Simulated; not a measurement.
Wanted: the native input for a run.

* Task: band structure
* Functional: LDA
* Potentials or basis: all-electron LAPW, scalar-relativistic
* Cutoff: 277 eV (chosen from the basis error)
* Basis error allowed: 0.001 eV/atom
* k mesh: 9 × 9 × 8
* Occupations: fermi-dirac, width 0.05 eV
* Spin: no spin polarisation

The system is ZnPt.

```xyz
2
Lattice="2.8640 0.0000 0.0000 0.0000 2.8640 0.0000 0.0000 0.0000 3.5100" Properties=species:S:1:pos:R:3 pbc="T T T"
Pt    0.0000    0.0000    0.0000
Zn    1.4320    1.4320    1.7550
```

One way to write it, as run:

input.yaml

```yaml
crystal:
  lattice:
    - [2.864, 0.0, 0.0]
    - [0.0, 2.864, 0.0]
    - [0.0, 0.0, 3.51]
  atoms:
    - { symbol: Pt, position: [0.0, 0.0, 0.0] }
    - { symbol: Zn, position: [0.5, 0.5, 0.5] }
kpoints:
  mp_grid: { grid: [9, 9, 8] }
  band_path:
    path:
      - [0.0, 0.0, 0.0]
      - [0.0, 0.5, 0.0]
      - [0.5, 0.5, 0.0]
      - [0.0, 0.0, 0.0]
      - [0.0, 0.0, 0.5]
      - [0.0, 0.5, 0.5]
      - [0.5, 0.5, 0.5]
      - [0.0, 0.0, 0.5]
    npoints: 6
scf:
  occupations: { method: fermi_dirac, width: 0.05 }
hamiltonian:
  xc: lda
  pseudopotentials: { kind: all_electron, lapw: { basis_error: 0.001 } }
output:
  forces: true
  stress: true
  eigenvalues: true
```

Potentials or basis: all-electron LAPW, scalar-relativistic.

Command:

```console
$ dft run input.yaml --threads 1 --pin off --max-ram 3072MiB --backend cpu --events-out ev --progress --plain --runs-dir out
```

It gave:

| Property | Result |
| --- | --- |
| Pressure | -10.9 GPa |
| Band gap along the path | none (metal or under the smearing width) |

Caveat: spin-orbit coupling is left out, which moves the levels of the heavy elements.

It took 30 s on 1 thread of Arm Neoverse V2 (shared host), peak memory 0.44 GiB.
